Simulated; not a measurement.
Input for the program (plane-wave DFT, PAW):

```yaml
crystal:
  lattice:
    - [4.9846047138, 0.0, 0.0]
    - [-2.4923023569, 4.7060489939, 0.0]
    - [0.0, 0.0, 26.8969531028]
  atoms:
    - { symbol: O, position: [0.283803017, 0.960353543, 0.2788419927] }
    - { symbol: Ga, position: [0.8368544209, 0.6737088418, 0.2949482541] }
    - { symbol: O, position: [0.4095285043, 0.515430763, 0.3088493605] }
    - { symbol: O, position: [0.8709428864, 0.0455120183, 0.3252383375] }
    - { symbol: Ga, position: [0.4436169698, 0.8872339396, 0.3391394439] }
    - { symbol: O, position: [0.9966683737, 0.6005892384, 0.3552457054] }
    - { symbol: Ga, position: [0.1569722686, 0.3139445371, 0.3713519668] }
    - { symbol: O, position: [0.4260201065, 0.1556664584, 0.3852530732] }
    - { symbol: O, position: [0.4946869796, 0.6857477137, 0.4016420502] }
    - { symbol: Ga, position: [0.7637348175, 0.5274696349, 0.4155431566] }
    - { symbol: O, position: [0.9240387123, 0.2408249337, 0.431649418] }
    - { symbol: Ga, position: [0.4770901162, 0.9541802325, 0.4477556795] }
    - { symbol: O, position: [0.0497641996, 0.7959021537, 0.4616567859] }
    - { symbol: O, position: [0.5111785818, 0.325983409, 0.4780457629] }
    - { symbol: Ga, position: [0.0838526651, 0.1677053303, 0.4919468693] }
    - { symbol: O, position: [0.6369040691, 0.881060629, 0.5080531307] }
    - { symbol: Ga, position: [0.7972079639, 0.5944159278, 0.5241593922] }
    - { symbol: O, position: [0.0662558018, 0.4361378491, 0.5380604986] }
    - { symbol: O, position: [0.1349226749, 0.9662191044, 0.5544494756] }
    - { symbol: Ga, position: [0.4039705128, 0.8079410256, 0.568350582] }
    - { symbol: O, position: [0.5642744077, 0.5212963244, 0.5844568434] }
    - { symbol: Ga, position: [0.1173258116, 0.2346516232, 0.6005631048] }
    - { symbol: O, position: [0.6899998949, 0.0763735444, 0.6144642112] }
    - { symbol: O, position: [0.1514142771, 0.6064547997, 0.6308531882] }
    - { symbol: Ga, position: [0.7240883605, 0.4481767209, 0.6447542946] }
    - { symbol: O, position: [0.2771397644, 0.1615320197, 0.6608605561] }
    - { symbol: Ga, position: [0.4374436593, 0.8748873185, 0.6769668175] }
    - { symbol: O, position: [0.7064914971, 0.7166092398, 0.6908679239] }
    - { symbol: O, position: [0.7751583703, 0.246690495, 0.7072569009] }
    - { symbol: Ga, position: [0.0442062081, 0.0884124163, 0.7211580073] }
basis:
  ecutwfc: 500
kpoints:
  mp_grid: { grid: [6, 6, 1] }
hamiltonian:
  xc: r2scan
scf:
  occupations: { method: gaussian, width: 0.05 }
output:
  forces: true
  eigenvalues: true
  write_density: true
  write_potential: true
  elf: true
  volumetric_format: npy
relax:
  adjacent_minimum: "off"
  f_tol: 0.02
  max_steps: 60
efield:
  axis: 3
  dipole_correction: true
  ramp_width: 0.04
```

Command:
```bash
dft run input.yaml --threads 4 --pin off --max-ram 10240MiB --backend cpu --events-out ev --progress --plain --runs-dir out
```

Level of theory: DFT r2SCAN, scalar-relativistic, plane waves, PAW.

From the run's log, abridged:

```
Pseudopotentials: kind: paw
Pseudopotential: O, paw, valence charge 6, recommended cutoff 500 eV (meta_gga)
Pseudopotential: Ga, paw, valence charge 13, recommended cutoff 500 eV (meta_gga)
Functional definition: r2SCAN
Crystal: 30 atoms, lattice volume = 630.943 Å³
Basis set: ecut = 500 eV, 15999 PW (Γ), exchange–correlation on 160×160×800 points (64 copies of the dense FFT grid, shifted against one another)
Bands: 162, of which v1, the nominal top of the filled ones, is band 132 counted from 1 (131 counted from 0)
Symmetry: 1 space group operations
Space group: P1 (ITA 1), of the structure as read, at distance tolerance 8.6e-5 Å
k-points: 20 of 36 (time reversal used)
Initial density: superposition of atomic densities (neutral atoms: chi_scale 0, normalization atom), corrected by the library's trained network
Initial wavefunctions: pseudopotential atomic-orbital guess
Functional: x = r2scan, c = r2scan; τ floored in thin density (d = 2e-4 eV/Å³)
SCF iter   1: F=—  HF=-55722.504581 eV  |F-HF|=—  |Δ(HF+E_count)|=         —  Δρ=1.36e-2  dr2=7.17e0  dr2_τ=1.16e0  ethr=1.77e-3  p=0.205 e·Å  D=5.87e-2 V/Å  ΔV_dip=-1.58 eV  dr2_dipole=5.09e0  V_vac-E_F(+/−)=5.44/7.02 eV  ⟨swp⟩=6.8  Hψ=12495  notcnv=0  defer=400
efield: sawtooth ramp at fractional position 0.9800 (placed from the atoms, in the widest stretch of the axis that holds none; the zero of the levels goes with the place), width 0.0400; the density the first Hamiltonian is built on has a dipole p = 0.205 e·Å; the dipole correction subtracts the counter field D = 5.87e-2 V/Å, which shifts the + side's vacuum level by -1.58 eV against the − side's; the planar-averaged density in the ramp window peaks in size at 1.6e-5 e/Å³
SCF iter   2: F=—  HF=-55725.927801 eV  |F-HF|=—  |Δ(HF+E_count)|=    3.42e0  Δρ=3.16e-2  dr2=3.96e1  dr2_τ=4.54e-1  ethr=1.77e-3  p=0.589 e·Å  D=1.69e-1 V/Å  ΔV_dip=-4.54 eV  dr2_dipole=3.03e1  V_vac-E_F(+/−)=2.38/6.93 eV  ⟨swp⟩=3.3  Hψ=6317  notcnv=0  defer=478  recentre
SCF iter   3: F=—  HF=-55723.032543 eV  |F-HF|=—  |Δ(HF+E_count)|=    2.90e0  Δρ=2.47e-2  dr2=2.01e1  dr2_τ=1.89e-1  ethr=1.77e-3  p=0.264 e·Å  D=7.57e-2 V/Å  ΔV_dip=-2.04 eV  dr2_dipole=1.51e1  V_vac-E_F(+/−)=5.03/7.06 eV  ⟨swp⟩=3.0  Hψ=6060  notcnv=0  defer=463
SCF iter   4: F=—  HF=-55723.885137 eV  |F-HF|=—  |Δ(HF+E_count)|=   8.53e-1  Δρ=3.06e-2  dr2=3.28e1  dr2_τ=2.51e-1  ethr=1.77e-3  p=0.366 e·Å  D=1.05e-1 V/Å  ΔV_dip=-2.83 eV  dr2_dipole=2.48e1  V_vac-E_F(+/−)=4.22/7.05 eV  ⟨swp⟩=2.0  Hψ=3586  notcnv=0  defer=481
SCF iter   5: F=—  HF=-55724.000761 eV  |F-HF|=—  |Δ(HF+E_count)|=   1.16e-1  Δρ=2.86e-2  dr2=3.25e1  dr2_τ=2.22e-1  ethr=1.77e-3  p=0.370 e·Å  D=1.06e-1 V/Å  ΔV_dip=-2.85 eV  dr2_dipole=2.47e1  V_vac-E_F(+/−)=4.15/7.00 eV  ⟨swp⟩=1.9  Hψ=2983  notcnv=0  defer=482
SCF iter   6: F=—  HF=-55725.089295 eV  |F-HF|=—  |Δ(HF+E_count)|=    1.09e0  Δρ=3.06e-2  dr2=3.53e1  dr2_τ=2.82e-1  ethr=1.77e-3  p=0.501 e·Å  D=1.44e-1 V/Å  ΔV_dip=-3.87 eV  dr2_dipole=2.71e1  V_vac-E_F(+/−)=3.16/7.03 eV  ⟨swp⟩=2.4  Hψ=4308  notcnv=0  defer=482
SCF iter   7: F=—  HF=-55725.625142 eV  |F-HF|=—  |Δ(HF+E_count)|=   5.36e-1  Δρ=3.13e-2  dr2=3.72e1  dr2_τ=3.02e-1  ethr=1.77e-3  p=0.562 e·Å  D=1.61e-1 V/Å  ΔV_dip=-4.33 eV  dr2_dipole=2.84e1  V_vac-E_F(+/−)=2.72/7.05 eV  ⟨swp⟩=2.3  Hψ=2917  notcnv=0  defer=481
SCF iter   8: F=—  HF=-55726.008991 eV  |F-HF|=—  |Δ(HF+E_count)|=   3.84e-1  Δρ=3.51e-2  dr2=6.47e1  dr2_τ=4.04e-1  ethr=1.77e-3  p=0.598 e·Å  D=1.72e-1 V/Å  ΔV_dip=-4.62 eV  dr2_dipole=5.02e1  V_vac-E_F(+/−)=2.53/7.15 eV  ⟨swp⟩=1.9  Hψ=3745  notcnv=0  defer=472
SCF iter   9: F=—  HF=-55724.643022 eV  |F-HF|=—  |Δ(HF+E_count)|=    1.37e0  Δρ=2.88e-2  dr2=3.41e1  dr2_τ=2.56e-1  ethr=1.77e-3  p=0.454 e·Å  D=1.30e-1 V/Å  ΔV_dip=-3.50 eV  dr2_dipole=2.62e1  V_vac-E_F(+/−)=3.53/7.03 eV  ⟨swp⟩=2.1  Hψ=2907  notcnv=0  defer=473
SCF iter  10: F=—  HF=-55723.975527 eV  |F-HF|=—  |Δ(HF+E_count)|=   6.67e-1  Δρ=2.88e-2  dr2=3.26e1  dr2_τ=2.54e-1  ethr=1.77e-3  p=0.365 e·Å  D=1.05e-1 V/Å  ΔV_dip=-2.81 eV  dr2_dipole=2.48e1  V_vac-E_F(+/−)=4.21/7.02 eV  ⟨swp⟩=1.9  Hψ=3897  notcnv=0  defer=479
SCF iter  11: F=—  HF=-55723.536653 eV  |F-HF|=—  |Δ(HF+E_count)|=   4.39e-1  Δρ=2.45e-2  dr2=2.99e1  dr2_τ=3.63e-1  ethr=1.77e-3  p=0.307 e·Å  D=8.81e-2 V/Å  ΔV_dip=-2.37 eV  dr2_dipole=2.32e1  V_vac-E_F(+/−)=4.64/7.02 eV  ⟨swp⟩=2.0  Hψ=3250  notcnv=0  defer=479
SCF iter  12: F=—  HF=-55725.137095 eV  |F-HF|=—  |Δ(HF+E_count)|=    1.60e0  Δρ=2.39e-2  dr2=2.49e1  dr2_τ=2.56e-1  ethr=1.77e-3  p=-0.122 e·Å  D=-3.50e-2 V/Å  ΔV_dip=0.94 eV  dr2_dipole=1.94e1  V_vac-E_F(+/−)=6.41/5.47 eV  ⟨swp⟩=2.2  Hψ=4039  notcnv=0  defer=482
SCF iter  13: F=—  HF=-55723.947200 eV  |F-HF|=—  |Δ(HF+E_count)|=    1.19e0  Δρ=2.23e-2  dr2=2.19e1  dr2_τ=8.33e-2  ethr=1.77e-3  p=0.039 e·Å  D=1.11e-2 V/Å  ΔV_dip=-0.30 eV  dr2_dipole=1.70e1  V_vac-E_F(+/−)=6.08/6.38 eV  ⟨swp⟩=2.0  Hψ=3876  notcnv=0  defer=507
SCF iter  14: F=—  HF=-55723.199117 eV  |F-HF|=—  |Δ(HF+E_count)|=   7.48e-1  Δρ=2.20e-2  dr2=2.83e1  dr2_τ=2.02e-1  ethr=1.77e-3  p=0.264 e·Å  D=7.57e-2 V/Å  ΔV_dip=-2.04 eV  dr2_dipole=2.01e1  V_vac-E_F(+/−)=4.87/6.91 eV  ⟨swp⟩=2.6  Hψ=5016  notcnv=0  defer=501
SCF iter  15: F=—  HF=-55722.968337 eV  |F-HF|=—  |Δ(HF+E_count)|=   2.31e-1  Δρ=1.33e-2  dr2=7.68e0  dr2_τ=2.01e-2  ethr=1.77e-3  p=0.238 e·Å  D=6.81e-2 V/Å  ΔV_dip=-1.83 eV  dr2_dipole=5.01e0  V_vac-E_F(+/−)=5.04/6.87 eV  ⟨swp⟩=1.9  Hψ=4189  notcnv=0  defer=475
SCF iter  16: F=—  HF=-55722.994780 eV  |F-HF|=—  |Δ(HF+E_count)|=   2.64e-2  Δρ=1.57e-2  dr2=1.72e1  dr2_τ=6.49e-2  ethr=1.77e-3  p=0.251 e·Å  D=7.20e-2 V/Å  ΔV_dip=-1.94 eV  dr2_dipole=1.30e1  V_vac-E_F(+/−)=4.98/6.92 eV  ⟨swp⟩=1.6  Hψ=3015  notcnv=0  defer=475  recentre
SCF iter  17: F=—  HF=-55722.988363 eV  |F-HF|=—  |Δ(HF+E_count)|=   6.42e-3  Δρ=1.34e-2  dr2=6.88e0  dr2_τ=5.65e-2  ethr=1.77e-3  p=0.194 e·Å  D=5.56e-2 V/Å  ΔV_dip=-1.49 eV  dr2_dipole=5.30e0  V_vac-E_F(+/−)=5.30/6.80 eV  ⟨swp⟩=1.9  Hψ=2907  notcnv=0  defer=475
SCF iter  18: F=—  HF=-55722.909718 eV  |F-HF|=—  |Δ(HF+E_count)|=   7.86e-2  Δρ=5.65e-3  dr2=1.60e0  dr2_τ=3.04e-2  ethr=1.77e-3  p=0.237 e·Å  D=6.78e-2 V/Å  ΔV_dip=-1.82 eV  dr2_dipole=1.11e0  V_vac-E_F(+/−)=5.06/6.88 eV  ⟨swp⟩=1.6  Hψ=4079  notcnv=0  defer=477
SCF iter  19: F=—  HF=-55722.916449 eV  |F-HF|=—  |Δ(HF+E_count)|=   6.73e-3  Δρ=7.34e-3  dr2=3.34e0  dr2_τ=8.39e-3  ethr=6.04e-4  p=0.242 e·Å  D=6.95e-2 V/Å  ΔV_dip=-1.87 eV  dr2_dipole=2.49e0  V_vac-E_F(+/−)=5.03/6.90 eV  ⟨swp⟩=2.0  Hψ=3271  notcnv=0  defer=492
   ...
SCF iter  13: F=—  HF=-55725.446462 eV  |F-HF|=—  |Δ(HF+E_count)|=   1.27e-7  Δρ=1.07e-5  dr2=8.12e-7  dr2_τ=2.67e-8  ethr=5.73e-10  p=0.491 e·Å  D=1.41e-1 V/Å  ΔV_dip=-3.79 eV  dr2_dipole=7.59e-9  V_vac-E_F(+/−)=4.13/7.92 eV  ⟨swp⟩=2.0  Hψ=4126  notcnv=0  defer=484
SCF iter  14: F=—  HF=-55725.446462 eV  |F-HF|=—  |Δ(HF+E_count)|=   5.11e-8  Δρ=7.54e-6  dr2=3.99e-7  dr2_τ=1.21e-8  ethr=3.07e-10  p=0.491 e·Å  D=1.41e-1 V/Å  ΔV_dip=-3.79 eV  dr2_dipole=4.56e-9  V_vac-E_F(+/−)=4.13/7.92 eV  ⟨swp⟩=2.0  Hψ=3755  notcnv=0  defer=484
SCF iter  15: F=—  HF=-55725.446462 eV  |F-HF|=—  |Δ(HF+E_count)|=   7.53e-8  Δρ=5.90e-6  dr2=2.52e-7  dr2_τ=7.13e-9  ethr=1.51e-10  p=0.491 e·Å  D=1.41e-1 V/Å  ΔV_dip=-3.79 eV  dr2_dipole=4.58e-9  V_vac-E_F(+/−)=4.13/7.92 eV  ⟨swp⟩=2.0  Hψ=3721  notcnv=0  defer=484
SCF iter  16: F=-55725.446462 eV  HF=-55725.446462 eV  |F-HF|=1.12e-8  |Δ(HF+E_count)|=   7.25e-8  Δρ=3.66e-6  dr2=8.56e-8  dr2_τ=4.49e-9  ethr=3.79e-11  p=0.491 e·Å  D=1.41e-1 V/Å  ΔV_dip=-3.79 eV  dr2_dipole=2.17e-9  V_vac-E_F(+/−)=4.13/7.92 eV  ⟨swp⟩=18.9  Hψ=31137  notcnv=0
SCF 13 converged in 16 iterations: F = -55725.446462 eV  dr2 = 8.56e-8
relax step  13: F+E_penalty+E_count = -55725.44646208 eV  Δ(F+E_penalty+E_count) = -4.060e-4 eV  max|allowed force component| = 1.390e-2 eV/Å  Δτ_max = 0.0125 Å  (16 SCF iters, accepted)
SCF iter   1: F=—  HF=-55725.446462 eV  |F-HF|=—  |Δ(HF+E_count)|=         —  Δρ=3.66e-6  dr2=8.57e-8  dr2_τ=4.50e-9  ethr=3.24e-11  p=0.491 e·Å  D=1.41e-1 V/Å  ΔV_dip=-3.79 eV  dr2_dipole=2.17e-9  V_vac-E_F(+/−)=4.13/7.92 eV  ⟨swp⟩=1.0  Hψ=8995  notcnv=0
efield: sawtooth ramp at fractional position 0.9800 (kept from the solve that this one continues, or follows in the run), width 0.0400; the density the first Hamiltonian is built on has a dipole p = 0.491 e·Å; the dipole correction subtracts the counter field D = 1.41e-1 V/Å, which shifts the + side's vacuum level by -3.79 eV against the − side's; the planar-averaged density in the ramp window peaks in size at 3.5e-6 e/Å³
SCF iter   2: F=—  HF=-55725.446462 eV  |F-HF|=—  |Δ(HF+E_count)|=   2.58e-8  Δρ=4.59e-6  dr2=1.25e-7  dr2_τ=8.52e-9  ethr=3.24e-11  p=0.491 e·Å  D=1.41e-1 V/Å  ΔV_dip=-3.79 eV  dr2_dipole=4.30e-11  V_vac-E_F(+/−)=4.13/7.92 eV  ⟨swp⟩=13.0  Hψ=28198  notcnv=0
SCF iter   3: F=-55725.446462 eV  HF=-55725.446462 eV  |F-HF|=9.01e-9  |Δ(HF+E_count)|=   1.88e-8  Δρ=2.60e-6  dr2=4.48e-8  dr2_τ=1.17e-9  ethr=3.24e-11  p=0.491 e·Å  D=1.41e-1 V/Å  ΔV_dip=-3.79 eV  dr2_dipole=8.09e-11  V_vac-E_F(+/−)=4.13/7.92 eV  ⟨swp⟩=9.9  Hψ=25767  notcnv=0
SCF 14 converged in 3 iterations: F = -55725.446462 eV  dr2 = 4.48e-8
WARN: The output density's exchange-correlation potential varies sharply where the density is thin. Do not read a vacuum level from v_tot or v_xc, or from such a field of the output density. On a cell that repeats whose density bears no net charge and no dipole along the vacuum's axis use v_es (v_loc + v_h of the components); under efield.dipole_correction with no amplitude use v_es + v_field, which holds any external_charges[].barrier, or the levels of the report's work_function block, which leave it out; under a non-zero efield.amplitude the vacuum is tilted and has no level; on a cell that repeats and bears such a dipole with no correction it is tilted too, and efield.dipole_correction wi ...
SCF converged after 3 iterations
Free energy (F): -55725.446462 eV
Harris-Foulkes:  -55725.446462 eV  (|F-HF|=9.01e-9)
Internal energy: -55725.433077 eV  (E = F + TS)
E sigma→0 (E₀):  -55725.439770 eV
Entropy (-TS):   -0.013385 eV (-0.446 meV/atom)
Fermi energy:    1.471385 eV
Dipole field:    D = 0.140879 V/Å  (p = 0.491219 e·Å, saw-weighted, corrected)
Work function:   Φ+ = 4.1327 eV   Φ− = 7.9219 eV
Levels:          The Fermi level and band energies are counted from a zero that moves with the ramp; work functions are not
--- Per-component energies (eV) ---
  E_band       = -2472.598330
  E_kinetic    = 4574.971669
  E_local      = -376330.595659  (includes V_loc(G=0)·N_el)
  E_nonlocal   = 6085.967969
  E_hartree    = 185801.698173
  E_xc         = -2052.027662
  E_vxc        = -2590.851646  (∫ρ·V_xc dr)
  E_paw        = -27046.577056  (= ΣΔE_a)
  E_vpaw       = -5969.899716  (= ΣTr[D̂ρ^β])
  E_aug_tail   = 0.017824  (compensation charges beyond the density's cutoff)
  E_vtau       = 156.105950  (kinetic-family band-sum trace: ∫τ·v_τ [+ j·A + Jᵃ·Aᵃ] dr)
  E_efield     = 0.034601  (sawtooth field / dipole correction)
  E_vefield    = -1.687538  (∫n·V_field dr)
  E_ewald      = 153249.488840
  E_core_change = -8.411775  (= ΣΔE_core)
  E_smearing   = -0.013385  (= −TS)
--- Forces (eV/Å), atoms counted from 1 ---
  atom   1  O      0.00639700     0.00253043    -0.00405380
  atom   2  Ga    -0.00847384    -0.00350792     0.00810618
  atom   3  O      0.00029910     0.00287899    -0.00002420
  atom   4  O     -0.00107592    -0.00264234    -0.00383913
  atom   5  Ga     0.00102692    -0.00487515     0.00170640
  atom   6  O      0.00041049    -0.00068143    -0.00553413
  atom   7  Ga     0.00479918     0.00375616     0.00429544
  atom   8  O     -0.00036156     0.00806484    -0.00318362
  atom   9  O      0.00130956    -0.00192956     0.00025050
  atom  10  Ga    -0.00457521    -0.00024365     0.00344702
  atom  11  O      0.00465521     0.00208982    -0.00426725
  atom  12  Ga    -0.00110831    -0.00754746     0.00052705
  atom  13  O     -0.00222901     0.00564989    -0.00003177
  atom  14  O     -0.01327674    -0.00338299    -0.00278927
  atom  15  Ga     0.00346777    -0.00227033    -0.00052448
  atom  16  O      0.00427037    -0.00099028    -0.00525592
  atom  17  Ga    -0.00071702     0.00391471     0.00290428
  atom  18  O      0.01294115    -0.00580463     0.00605355
  atom  19  O     -0.00249821     0.00526650     0.00468229
  atom  20  Ga    -0.00353267    -0.00448635    -0.00512870
  atom  21  O     -0.00200771    -0.00366950    -0.00323026
  atom  22  Ga     0.00221083     0.00613239    -0.00529926
  atom  23  O      0.00383077     0.00570352     0.00159533
  atom  24  O     -0.00520455    -0.00057786     0.00086241
  atom  25  Ga     0.00418510    -0.01101260    -0.00404994
  atom  26  O     -0.01389615    -0.00519973     0.00801971
  atom  27  Ga    -0.00658194     0.00335796    -0.00601606
  atom  28  O     -0.00020861     0.00554381     0.01175727
  atom  29  O      0.00791652     0.00004833     0.00458837
  atom  30  Ga     0.00806623     0.00395490    -0.00560119
--- Band table (eV; the first three rows and the last of 20) ---
  k-point 0: bands = ["-20.7234", "-19.8220", "-19.4809", "-19.2846", "-19.0048", "-18.9134", "-18.7813", "-18.4945", "-18.4068", "-18.3254", "-18.0488", "-17.7781", "-17.5964", "-17.2507", "-17.2058", "-17.1316", "-16.7716", "-16.2187", "-14.6586", "-14.5827", "-14.5075", "-14.4504", "-14.3711", "-14.0682", "-14.0554", "-14.0397", "-13.9641", "-13.9117", "-13.7148", "-13.6988", "-13.6742", "-13.6421", "-13.5198", "-13.4902", "-13.4774", "-13.4451", "-13.4196", "-13.4014", "-13.3583", "-13.3225", "-13.2774", "-13.2626", "-13.0507", "-13.0083", "-12.9777", "-12.9682", "-12.8478", "-12.8169", "-12.7852", "-12.7652", "-12.7341", "-12.7000", "-12.4846", "-12.3542", "-12.3375", "-12.3274", "-12.2 ...
  k-point 1: bands = ["-20.6558", "-19.7637", "-19.5022", "-19.2572", "-19.0311", "-18.9367", "-18.7663", "-18.5377", "-18.4060", "-18.3270", "-18.0347", "-17.8243", "-17.6078", "-17.2626", "-17.2220", "-17.1786", "-16.7750", "-16.2298", "-14.6589", "-14.5833", "-14.5080", "-14.4450", "-14.3688", "-14.0774", "-14.0581", "-14.0401", "-13.9806", "-13.9229", "-13.7149", "-13.6911", "-13.6702", "-13.6340", "-13.5504", "-13.5179", "-13.4727", "-13.4524", "-13.4137", "-13.4042", "-13.3628", "-13.3398", "-13.2910", "-13.2090", "-13.0604", "-13.0196", "-12.9856", "-12.9757", "-12.8933", "-12.8083", "-12.7861", "-12.7529", "-12.7208", "-12.6780", "-12.4952", "-12.3702", "-12.3424", "-12.3368", "-12.3 ...
  k-point 2: bands = ["-20.4891", "-19.6743", "-19.5100", "-19.2233", "-19.1136", "-18.9479", "-18.8208", "-18.5438", "-18.4114", "-18.3250", "-18.0086", "-17.9046", "-17.6623", "-17.3564", "-17.2505", "-17.2033", "-16.7793", "-16.2517", "-14.6594", "-14.5837", "-14.5097", "-14.4338", "-14.3649", "-14.0896", "-14.0634", "-14.0466", "-14.0076", "-13.9522", "-13.7074", "-13.6782", "-13.6669", "-13.6236", "-13.5868", "-13.5338", "-13.5161", "-13.4637", "-13.4382", "-13.3946", "-13.3722", "-13.3365", "-13.2575", "-13.1749", "-13.0740", "-13.0446", "-13.0014", "-12.9859", "-12.9469", "-12.8092", "-12.7916", "-12.7547", "-12.7157", "-12.6295", "-12.4962", "-12.4014", "-12.3639", "-12.3466", "-12.3 ...
  k-point 19: bands = ["-20.1880", "-19.8679", "-19.5178", "-19.1377", "-19.0421", "-18.9610", "-18.8539", "-18.5462", "-18.4670", "-18.4060", "-17.9508", "-17.7729", "-17.6418", "-17.5774", "-17.3281", "-17.1695", "-16.7183", "-16.3850", "-14.6552", "-14.6106", "-14.5354", "-14.4720", "-14.3898", "-14.1026", "-14.0425", "-14.0320", "-13.9356", "-13.8452", "-13.7243", "-13.7017", "-13.6670", "-13.6517", "-13.5687", "-13.5167", "-13.4821", "-13.4691", "-13.4399", "-13.4059", "-13.3804", "-13.3532", "-13.2891", "-13.2520", "-13.1030", "-13.0416", "-13.0019", "-12.9605", "-12.9047", "-12.8323", "-12.7939", "-12.7741", "-12.7526", "-12.6727", "-12.5785", "-12.3972", "-12.3445", "-12.3392", "-12. ...
--- Relaxed structure (13 steps of the walk, 11 accepted, 0 SCFs on fresh bases) ---
  F+E_penalty+E_count = -55725.44646208 eV   max|allowed force component| = 1.390e-2 eV/Å
  atoms:
    - { symbol: O, position: [0.23994255, 0.92203126, 0.27313760] }
    - { symbol: Ga, position: [0.87383226, 0.75343037, 0.30274875] }
    - { symbol: O, position: [0.46316126, 0.57093762, 0.30806108] }
    - { symbol: O, position: [0.87707634, 0.08939690, 0.32603332] }
    - { symbol: Ga, position: [0.45886547, 0.93182339, 0.32891329] }
    - { symbol: O, position: [1.02402169, 0.62829877, 0.35796598] }
    - { symbol: Ga, position: [0.19680436, 0.35942144, 0.36298560] }
    - { symbol: O, position: [0.43384030, 0.16524079, 0.38350772] }
    - { symbol: O, position: [0.50420346, 0.67116346, 0.40631662] }
    - { symbol: Ga, position: [0.78108802, 0.53156065, 0.41500356] }
    - { symbol: O, position: [0.92528313, 0.24594242, 0.43104954] }
    - { symbol: Ga, position: [0.48964829, 0.95919927, 0.44236500] }
    - { symbol: O, position: [0.06686856, 0.79944043, 0.46390987] }
    - { symbol: O, position: [0.51607957, 0.31516589, 0.48260174] }
    - { symbol: Ga, position: [0.09317469, 0.17142288, 0.48687344] }
    - { symbol: O, position: [0.65754951, 0.88176031, 0.50774656] }
    - { symbol: Ga, position: [0.80460119, 0.59612861, 0.52423132] }
    - { symbol: O, position: [0.07551000, 0.43374868, 0.53966895] }
    - { symbol: O, position: [0.12988118, 0.94232439, 0.55967961] }
    - { symbol: Ga, position: [0.41780236, 0.81218797, 0.56281334] }
    - { symbol: O, position: [0.55690618, 0.51320655, 0.58940767] }
    - { symbol: Ga, position: [0.11733146, 0.23441569, 0.59744790] }
    - { symbol: O, position: [0.68147975, 0.06027529, 0.61431244] }
    - { symbol: O, position: [0.11781048, 0.55733744, 0.64145334] }
    - { symbol: Ga, position: [0.70439943, 0.43563147, 0.65151645] }
    - { symbol: O, position: [0.25690299, 0.12762510, 0.66200070] }
    - { symbol: Ga, position: [0.43668451, 0.86068503, 0.67037009] }
    - { symbol: O, position: [0.67444813, 0.69304434, 0.69685889] }
    - { symbol: O, position: [0.70174930, 0.18702833, 0.71305405] }
    - { symbol: Ga, position: [-0.02139065, 0.06123692, 0.71034821] }
```

The relaxation met its thresholds.

The run took 22 min on 4 threads of Intel(R) Xeon(R) 6975P-C (Granite Rapids) (shared host), peak memory 5.5 GiB.

Spin polarisation was left out, and a magnetic state may lie lower.